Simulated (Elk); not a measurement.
A series in volume per atom on Pb

All results are calculated (Elk 11.2.3 patched). All-electron APW+lo DFT of a crystal at fixed atoms; charges and moments inside the muffin-tin spheres and between them, moments signed along the start.

Cell of the first row (space group Fd-3m, No. 227):
```
cell vectors (Å)
   0.0000     3.3688     3.3688
   3.3688     0.0000     3.3688
   3.3688     3.3688     0.0000
atoms (fractions of the cell vectors)
Pb  0.00000  0.00000  0.00000
Pb  0.25000  0.25000  0.25000
```

Settings of every row: method all-electron APW+lo; functional PBE; relativity scalar; k mesh 7x7x7; filling fermi-dirac; smearing width 0.0272 eV; radius times cutoff 8; density cutoff 16 1/bohr; wave l max 10; potential l max 7; inner l max 3; radial mesh scale 2; empty states per atom 8; radial step 4; loop limit 120; point nuclei yes; added local orbitals none.

Atom:
| element | start moment (sign of the seed field) | sphere radius (Å) |
| --- | --- | --- |
| Pb | 0 | 1.3759 |
| Pb | 0 | 1.3759 |

Limits: no spin-orbit coupling on heavy atoms; the cell comes from a prototype or a list of computed structures and needn't be the stable phase.

| row | volume per atom (Å³) | interstitial charge (electrons) |
| --- | --- | --- |
| 1 | 38.232 | 3.9760 |
| 2 | 38.252 | 3.9769 |
| 3 | 39.045 | 4.0079 |
| 4 | 39.859 | 4.0379 |
| 5 | 40.265 | 4.0520 |
| 6 | 40.672 | 4.0657 |
| 7 | 41.079 | 4.0791 |
| 8 | 41.486 | 4.0920 |
| 9 | 41.892 | ? |
| 10 | 42.299 | 4.1165 |
| 11 | 43.112 | 4.1396 |

Question: what interstitial charge should row 9 give?

Worked fit of interstitial charge. Take t = volume per atom − 40, in Å³. The shown rows have t = -1.768, -1.748, -0.955, -0.141, 0.265, 0.672, 1.079, 1.486, 2.299, 3.112. Least squares give interstitial charge = 4.04268 + 0.035267 × t − 0.001342 × t² electrons; a straight line predicts inner rows, each left out in turn, worse (root mean square 0.0031 against 0.00016 electrons). The rows lie off it by -0.0001, 0.0000, 0.0001, 0.0002, 0.0001, -0.0001, -0.0001, -0.0001, -0.0002, 0.0002. The withheld row has t = 1.892, so the fit gives 4.04268 + 0.035267 × (1.892) − 0.001342 × (1.892)² = 4.1046 electrons.

The calculation gave 4.1044 electrons. The fit lies 0.0002 electrons (0.12 % of the column's range) above it; its largest miss of a shown row is 0.0002 electrons.

Cost: 11 timed runs behind this (inputs of 2 atoms) needed 19 to 59 s of wall time each (median 36 s), on one thread of Arm Neoverse N1 or Intel Xeon 6975P-C (Granite Rapids), where recorded. Launch command of the longest: `OMP_NUM_THREADS=1 elk`. Some hosts were shared with other jobs.
